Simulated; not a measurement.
**How far is PAW off for TlF?**

```
Tl F
1.0
    -1.95965    1.86792    3.05750
     1.86792   -1.95965    3.05750
     1.90308    1.90308   -3.11407
Tl F
1 1
Direct
  0.00000 0.00000 0.00000
  0.50000 0.50000 0.00000
```

Atom numbers follow the list: Tl1, F2.

The geometry is COD entry 1542071, unchecked; take it as a test cell. The listed cell was then made from it by scaling, straining or moving an atom.

Spin–orbit coupling is left out, though it moves levels of the heavy atoms by tenths of an eV or more.

All numbers are computed: DFT, PBE, PAW with the program's default frozen-core files, scalar-relativistic; DFT, PBE, all-electron PAW with datasets made for the crystal, scalar-relativistic; DFT, PBE, all-electron LAPW, scalar-relativistic.

For PAW: a Γ-centred 9×9×11 k mesh, Fermi–Dirac smearing of 0.01 eV, cutoff 420 eV, no spin polarisation. The crystal-made all-electron datasets (AE datasets) take a cutoff of 260 eV at this cell. LAPW targets a basis error of 0.5 meV/atom. The runs share mesh, smearing and spin set-up. Plane-wave (PAW) pressures include the program's estimate of the Pulay term.

Stress and pressure are positive in compression.

The change that made this cell: equal xy, yz and zx engineering shear strains of -3 %.

No spin–orbit coupling: at heavy atoms the gradients can be off by tens of per cent for that reason.

```
                             quantity    PAW  AE datasets   LAPW
                       pressure (GPa)   3.49         3.48   3.48
                      stress xx (GPa)   5.27         5.25   5.25
                      stress zz (GPa)  -0.06        -0.06  -0.06
                      stress yz (GPa)   0.07         0.07   0.07
                      stress xz (GPa)   0.07         0.07   0.07
                      stress xy (GPa)   1.07         1.07   1.07
                        band gap (eV)  2.179        2.178  2.178
field gradient Vzz at Tl1 (10²¹ V/m²)  14.98        15.50      –
 field gradient Vzz at F2 (10²¹ V/m²)  -0.26        -0.26      –
```

PAW's pressure differs from the LAPW value by about 0.01 GPa or less.

Time and hardware: 3 timed runs behind this (inputs of 2 atoms) took 3.7 to 29 s of wall time each, on one thread (processor not recorded). The program was a development build.
